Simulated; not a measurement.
**SnH4Cl2O2: a single-point run**

The task is a single point on SnH4Cl2O2 that gives the gradients at the nuclei.

Program: an electronic-structure code. Level of theory: DFT, PBE, plane-wave PAW, default files, scalar-relativistic. These are calculated values, not measurements.

### 1 The system as given

It takes space group P2_1/c (No. 14, monoclinic). The conventional cell has a = 9.249 Å, b = 7.223 Å, c = 8.998 Å, α = 90.00°, β = 114.21°, γ = 90.00°. Sn (site symmetry 1) has 1 O at 2.39 Å and 2 Cl at 2.56 to 2.61 Å as nearest neighbours. H (site symmetry 1) is surrounded by 1 O at 1.01 Å. H (site symmetry 1) has 1 O at 0.99 Å as nearest neighbours. Cl (site symmetry 1) has 1 H at 2.43 Å and 1 Sn at 2.56 Å as nearest neighbours. Cl (site symmetry 1) has 1 Sn at 2.61 Å as nearest neighbours. O (site symmetry 1) is surrounded by 2 H at 1.01 Å. Only part of the 9 independent sites is listed.

Coordinates:

```cif
data_structure
_symmetry_space_group_name_H-M 'P 1'
_symmetry_Int_Tables_number 1
_cell_length_a 9.2493
_cell_length_b 7.2235
_cell_length_c 8.9985
_cell_angle_alpha 90.000
_cell_angle_beta 114.213
_cell_angle_gamma 90.000
_cell_volume 548.32
loop_
_atom_site_label
_atom_site_type_symbol
_atom_site_fract_x
_atom_site_fract_y
_atom_site_fract_z
_atom_site_occupancy
Sn1 Sn 0.62009 0.24476 0.96543 1
Sn2 Sn 0.37991 0.74476 0.53457 1
Sn3 Sn 0.37991 0.75524 0.03457 1
Sn4 Sn 0.62009 0.25524 0.46543 1
H1 H 0.89840 0.46980 0.09436 1
H2 H 0.10160 0.96980 0.40564 1
H3 H 0.10160 0.53020 0.90564 1
H4 H 0.89840 0.03020 0.59436 1
H5 H 0.95030 0.29931 0.01479 1
H6 H 0.04970 0.79931 0.48521 1
H7 H 0.04970 0.70069 0.98521 1
H8 H 0.95030 0.20069 0.51479 1
H9 H 0.00949 0.24868 0.79477 1
H10 H 0.99051 0.74868 0.70523 1
H11 H 0.99051 0.75132 0.20523 1
H12 H 0.00949 0.25132 0.29477 1
H13 H 0.15637 0.20872 0.96197 1
H14 H 0.84363 0.70872 0.53803 1
H15 H 0.84363 0.79128 0.03803 1
H16 H 0.15637 0.29128 0.46197 1
Cl1 Cl 0.71718 0.00840 0.81562 1
Cl2 Cl 0.28282 0.50840 0.68438 1
Cl3 Cl 0.28282 0.99160 0.18438 1
Cl4 Cl 0.71718 0.49160 0.31562 1
Cl5 Cl 0.69240 0.99795 0.19631 1
Cl6 Cl 0.30760 0.49795 0.30369 1
Cl7 Cl 0.30760 0.00205 0.80370 1
Cl8 Cl 0.69240 0.50205 0.69630 1
O1 O 0.89355 0.33080 0.08623 1
O2 O 0.10645 0.83080 0.41377 1
O3 O 0.10645 0.66920 0.91377 1
O4 O 0.89355 0.16920 0.58623 1
O5 O 0.06765 0.29572 0.90766 1
O6 O 0.93235 0.79572 0.59234 1
O7 O 0.93235 0.70428 0.09234 1
O8 O 0.06765 0.20428 0.40766 1
```

### 2 Running it

input.yaml reads:

```yaml
crystal:
  lattice:
    - [9.2492854234, 0.0, 0.0]
    - [0.0, 7.223469, 0.0]
    - [-3.6904973202, 0.0, 8.2068477462]
  atoms:
    - { symbol: Sn, position: [0.62009, 0.244757, 0.965428] }
    - { symbol: Sn, position: [0.37991, 0.744757, 0.534572] }
    - { symbol: Sn, position: [0.37991, 0.755243, 0.034572] }
    - { symbol: Sn, position: [0.62009, 0.255243, 0.465428] }
    - { symbol: H, position: [0.898396, 0.469801, 0.094362] }
    - { symbol: H, position: [0.101604, 0.969801, 0.405638] }
    - { symbol: H, position: [0.101604, 0.530199, 0.905638] }
    - { symbol: H, position: [0.898396, 0.030199, 0.594362] }
    - { symbol: H, position: [0.950299, 0.299309, 0.014786] }
    - { symbol: H, position: [0.049701, 0.799309, 0.485214] }
    - { symbol: H, position: [0.049701, 0.700691, 0.985214] }
    - { symbol: H, position: [0.950299, 0.200691, 0.514786] }
    - { symbol: H, position: [0.009486, 0.248682, 0.794774] }
    - { symbol: H, position: [0.990514, 0.748682, 0.705226] }
    - { symbol: H, position: [0.990514, 0.751318, 0.205226] }
    - { symbol: H, position: [0.009486, 0.251318, 0.294774] }
    - { symbol: H, position: [0.15637, 0.208722, 0.961973] }
    - { symbol: H, position: [0.84363, 0.708722, 0.538027] }
    - { symbol: H, position: [0.84363, 0.791278, 0.038027] }
    - { symbol: H, position: [0.15637, 0.291278, 0.461973] }
    - { symbol: Cl, position: [0.717184, 0.008398, 0.815617] }
    - { symbol: Cl, position: [0.282816, 0.508398, 0.684383] }
    - { symbol: Cl, position: [0.282816, 0.991602, 0.184383] }
    - { symbol: Cl, position: [0.717184, 0.491602, 0.315617] }
    - { symbol: Cl, position: [0.6924, 0.99795, 0.196305] }
    - { symbol: Cl, position: [0.3076, 0.49795, 0.303695] }
    - { symbol: Cl, position: [0.3076, 0.00205, 0.803695] }
    - { symbol: Cl, position: [0.6924, 0.50205, 0.696305] }
    - { symbol: O, position: [0.893547, 0.330798, 0.086234] }
    - { symbol: O, position: [0.106453, 0.830798, 0.413766] }
    - { symbol: O, position: [0.106453, 0.669202, 0.913766] }
    - { symbol: O, position: [0.893547, 0.169202, 0.586234] }
    - { symbol: O, position: [0.067654, 0.295722, 0.907664] }
    - { symbol: O, position: [0.932346, 0.795722, 0.592336] }
    - { symbol: O, position: [0.932346, 0.704278, 0.092336] }
    - { symbol: O, position: [0.067654, 0.204278, 0.407664] }
kpoints:
  mp_grid: { grid: [3, 3, 3] }
scf:
  occupations: { method: fixed }
  max_iter: 75
hamiltonian:
  xc: pbe
  pseudopotentials: { kind: paw }
output:
  forces: true
  stress: true
  populations: true
  efg:
    quadrupole_moments_barn: { Sn: -0.132, H: 0.00285783, Cl: -0.08112, O: -0.02558 }
    contact_densities: true
```

Run with:

```bash
> dft run input.yaml --threads 1 --pin off --max-ram 2560MiB --backend cpu --events-out ev --progress --plain --runs-dir out
```

**Question.** How will this run end, and is anything wrong with its input?

The program finished normally, with warnings (gradients without spin orbit). Convergence says nothing about whether the input makes sense.

Fixed occupations are right only where a gap separates filled from empty bands at every k-point. This system has one (3.89 eV on the mesh), so they are sound here.

The occupations need no remedy; a run with other occupations serves as a check.

Timing: of two timed runs behind this (inputs of 36 atoms), the shorter took 81 s of wall time and the longer 83 s, on one thread of Arm Neoverse V2. The hosts were shared with other jobs. The program was a development build.
